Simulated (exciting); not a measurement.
# SbPd (P6_3/mmc) in exciting: single point with PBEsol

Aim: the single point of SbPd with PBEsol.

Everything below comes from runs of exciting sodium. Logs are shortened: lines on timing, memory, paths and dates and some standing lists are left out, and cuts for length are marked.

## (1) The crystal as given

The structure is hexagonal, space group P6_3/mmc (No. 194). The conventional cell has a = 4.075 Å, b = 4.075 Å, c = 5.591 Å, α = 90.00°, β = 90.00°, γ = 120.00°. Sb (site symmetry -6m2) has 6 Pd at 2.74 Å as nearest neighbours. Pd (site symmetry -3m) is surrounded by 6 Sb at 2.74 Å and 2 Pd at 2.80 Å.

## (2) Single point, PBEsol

File run_exciting.py:

```python
import subprocess
import xml.etree.ElementTree as ET
from ase.io import read
from ase.units import Bohr

atoms = read("POSCAR")
rmt = {'Sb': 2.3, 'Pd': 2.3}  # bohr
tasks = """
<groundstate do="fromscratch" ngridk="8 8 5" rgkmax="9" gmaxvr="14" lmaxapw="10" lmaxmat="10" lmaxvr="8" xctype="GGA_PBE_SOL" stype="Methfessel-Paxton 1" swidth="0.00499791" nempty="22" ValenceRelativity="iora*" epsengy="1e-05" epspot="1e-05" maxscl="60" tforce="true" outputlevel="high"/>
"""

root = ET.Element("input")
ET.SubElement(root, "title").text = "SbPd"
structure = ET.SubElement(root, "structure", speciespath="./", tshift="false")
crystal = ET.SubElement(structure, "crystal", scale="1.0")
for vector in atoms.cell / Bohr:
    ET.SubElement(crystal, "basevect").text = " ".join(f"{x:.12f}" for x in vector)
symbols = atoms.get_chemical_symbols()
for element in dict.fromkeys(symbols):
    species = ET.SubElement(structure, "species", speciesfile=element + ".xml", rmt=str(rmt[element]))
    for symbol, position in zip(symbols, atoms.get_scaled_positions(wrap=False)):
        if symbol == element:
            ET.SubElement(species, "atom", coord=" ".join(f"{x:.12f}" for x in position))
root.extend(ET.fromstring("<tasks>" + tasks + "</tasks>"))
ET.indent(root)
ET.ElementTree(root).write("input.xml")
subprocess.run(["exciting_smp"], check=True)
```

File POSCAR:

```
SbPd
1.0
    4.0753000000      0.0000000000      0.0000000000
   -2.0376500000      3.5293133280      0.0000000000
    0.0000000000      0.0000000000      5.5910000000
Sb Pd
2 2
Direct
    0.6666666667      0.3333333333      0.7500000000
    0.3333333333      0.6666666667      0.2500000000
    0.0000000000      0.0000000000      0.5000000000
    0.0000000000      0.0000000000      0.0000000000
```

Potentials or basis: all-electron LAPW+lo, shipped species files, valence relativity iora*.

On the command line:

```
$ OMP_NUM_THREADS=1 python run_exciting.py
```

What it wrote:

```text
================================================================================
EXCITING SODIUM started
[... 10 lines left out ...]

 Lattice vectors (cartesian) :
      7.7012008806      0.0000000000      0.0000000000
     -3.8506004403      6.6694356022      0.0000000000
      0.0000000000      0.0000000000     10.5654587696

 Reciprocal lattice vectors (cartesian) :
      0.8158708498      0.4710432548     -0.0000000000
      0.0000000000      0.9420865096      0.0000000000
      0.0000000000     -0.0000000000      0.5946911955

 Unit cell volume                           :     542.6701017373
 Brillouin zone volume                      :       0.4570920945

 Species :    1 (Sb)
     parameters loaded from                 :    Sb.xml
     name                                   :    antimony
     nuclear charge                         :     -51.00000000
     electronic charge                      :      51.00000000
     atomic mass                            :  221954.90190000
     muffin-tin radius                      :       2.30000000
     # of radial points in muffin-tin       :     400

     atomic positions (lattice) :
       1 :   0.66666667  0.33333333  0.75000000
       2 :   0.33333333  0.66666667  0.25000000

 Species :    2 (Pd)
     parameters loaded from                 :    Pd.xml
     name                                   :    palladium
     nuclear charge                         :     -46.00000000
     electronic charge                      :      46.00000000
     atomic mass                            :  193991.79260000
     muffin-tin radius                      :       2.30000000
     # of radial points in muffin-tin       :     350

     atomic positions (lattice) :
       1 :   0.00000000  0.00000000  0.50000000
       2 :   0.00000000  0.00000000  0.00000000

 Total number of atoms per unit cell        :       4

 Spin treatment                             :    spin-unpolarised

 Number of Bravais lattice symmetries       :      24
 Number of crystal symmetries               :      12

 k-point grid                               :       8    8    5
 Total number of k-points                   :      40
[... 67 lines left out ...]
 xc potential energy                        :      -812.10173884
 Hartree energy                             :      7191.09421208
 Electron-nuclear energy                    :    -51669.29207676
[... 614 lines left out ...]
 RMS change in effective potential (target) :  0.335301E-08  ( 0.100000E-04)
 Absolute change in total energy   (target) :  0.111085E-05  ( 0.100000E-04)
 Charge distance                   (target) :  0.110448E-08  ( 0.100000E-04)
 Abs. change in max-nonIBS-force   (target) :  0.889002E-08  ( 0.500000E-04)

++++++++++++++++++++++++++++++++++++++++++++++++++++++++++++++++++++++++++++++++
| Convergency criteria checked for the last 2 iterations                       +
| Convergence targets achieved. Performing final SCF iteration                 +
++++++++++++++++++++++++++++++++++++++++++++++++++++++++++++++++++++++++++++++++
 Total energy                               :    -23050.96169700
 _______________________________________________________________
 Fermi energy                               :         0.33120741
 Kinetic energy                             :     24210.84156286
 Coulomb energy                             :    -46642.42981896
 Exchange energy                            :      -607.54487476
 Correlation energy                         :       -11.82856613
 Sum of eigenvalues                         :    -13868.48734006
 Effective potential energy                 :    -38079.32890292
 Coulomb potential energy                   :    -37265.08847122
 xc potential energy                        :      -814.24043170
 Hartree energy                             :      7232.28870994
 Electron-nuclear energy                    :    -51729.66589110
 Nuclear-nuclear energy                     :     -2145.05263780
 Madelung energy                            :    -28009.88558335
 Core-electron kinetic energy               :         0.00000000

 DOS at Fermi energy (states/Ha/cell)       :        74.69161894

 Electron charges :
     core                                   :       128.00000000
     core leakage                           :         0.00756412
     valence                                :        66.00000000
     interstitial                           :         8.97092172
     charge in muffin-tin spheres :
                  atom     1    Sb          :        48.14110952
                  atom     2    Sb          :        48.14110952
                  atom     3    Pd          :        44.37342911
                  atom     4    Pd          :        44.37343012
     total charge in muffin-tins            :       185.02907828
     total charge                           :       194.00000000

++++++++++++++++++++++++++++++++++++++++++++++++++++++++++++++++++++++++++++++++
+ Self-consistent loop stopped                                                 +
++++++++++++++++++++++++++++++++++++++++++++++++++++++++++++++++++++++++++++++++
 STATE.OUT is written

--------------------------------------------------------------------------------
- Writing atomic positions and forces                                          -
--------------------------------------------------------------------------------

 Atomic positions (lattice) :
 atom     1  Sb  :     0.66666667    0.33333333    0.75000000
 atom     2  Sb  :     0.33333333    0.66666667    0.25000000
 atom     3  Pd  :     0.00000000    0.00000000    0.50000000
 atom     4  Pd  :     0.00000000    0.00000000    0.00000000

 Total atomic forces including IBS (cartesian) :
 atom     1  Sb  :     0.00000000   -0.00000000    0.00000176
 atom     2  Sb  :    -0.00000000    0.00000000   -0.00000176
 atom     3  Pd  :     0.00000000    0.00000000   -0.00000000
 atom     4  Pd  :     0.00000000    0.00000000   -0.00000000

 Atomic force components including IBS (cartesian) :
 atom     1  Sb  :    -0.00000000   -0.00000000    0.00001619   HF force
                 :    -0.00000000   -0.00000000   -0.00001394   core correction
                 :    -0.00000000    0.00000000   -0.00000048   IBS correction
 atom     2  Sb  :     0.00000000    0.00000000   -0.00001619   HF force
                 :     0.00000000    0.00000000    0.00001394   core correction
                 :     0.00000000    0.00000000    0.00000048   IBS correction
 atom     3  Pd  :     0.00000000   -0.00000000    0.00000000   HF force
                 :     0.00000000    0.00000000    0.00000000   core correction
                 :     0.00000000    0.00000000   -0.00000000   IBS correction
 atom     4  Pd  :     0.00000000   -0.00000000    0.00000000   HF force
                 :     0.00000000    0.00000000    0.00000000   core correction
                 :     0.00000000    0.00000000   -0.00000000   IBS correction

********************************************************************************
* Groundstate module stopped                                                   *
********************************************************************************

================================================================================
| EXCITING SODIUM stopped                                                      =
================================================================================
```

input.xml:

```text
<input>
  <title>SbPd</title>
  <structure speciespath="./" tshift="false">
    <crystal scale="1.0">
      <basevect>7.701200880623 0.000000000000 0.000000000000</basevect>
      <basevect>-3.850600440312 6.669435602186 0.000000000000</basevect>
      <basevect>0.000000000000 0.000000000000 10.565458769554</basevect>
    </crystal>
    <species speciesfile="Sb.xml" rmt="2.3">
      <atom coord="0.666666666700 0.333333333300 0.750000000000" />
      <atom coord="0.333333333300 0.666666666700 0.250000000000" />
    </species>
    <species speciesfile="Pd.xml" rmt="2.3">
      <atom coord="0.000000000000 0.000000000000 0.500000000000" />
      <atom coord="0.000000000000 0.000000000000 0.000000000000" />
    </species>
  </structure>
  <groundstate do="fromscratch" ngridk="8 8 5" rgkmax="9" gmaxvr="14" lmaxapw="10" lmaxmat="10" lmaxvr="8" xctype="GGA_PBE_SOL" stype="Methfessel-Paxton 1" swidth="0.00499791" nempty="22" ValenceRelativity="iora*" epsengy="1e-05" epspot="1e-05" maxscl="60" tforce="true" outputlevel="high" />
</input>
```

Run time: 5 min. Hardware: 1 thread of Intel Xeon 6975P-C (Granite Rapids), shared host; peak memory 0.22 GiB.

Results:

```
Free energy                                       : -627248.6249 eV
Band gap on the k mesh                            : none (metal or under the smearing width)
All electrons inside the program's atomic spheres : Sb 48.14; Pd 44.37 (radii Sb 2.3, Pd 2.3 bohr)
Density of states at the Fermi level              : 2.74 states/eV per cell
```

Levels at points of the mesh, in eV from the Fermi level:
| k point | band 31 | band 32 | band 33 | band 34 | band 35 | band 36 |
| --- | --- | --- | --- | --- | --- | --- |
| (0.00, 0.00, 0.00) | -0.11 | 0.57 | 0.57 | 2.63 | 3.09 | 3.18 |
| (0.50, 0.00, 0.00) | -2.35 | -2.33 | -2.31 | -0.71 | 1.56 | 4.02 |

Caveat: the log's total energy holds no entropy term; the free energy is that total less TS from the occupations. Spin-orbit coupling is left out, which matters for the levels of Sb.
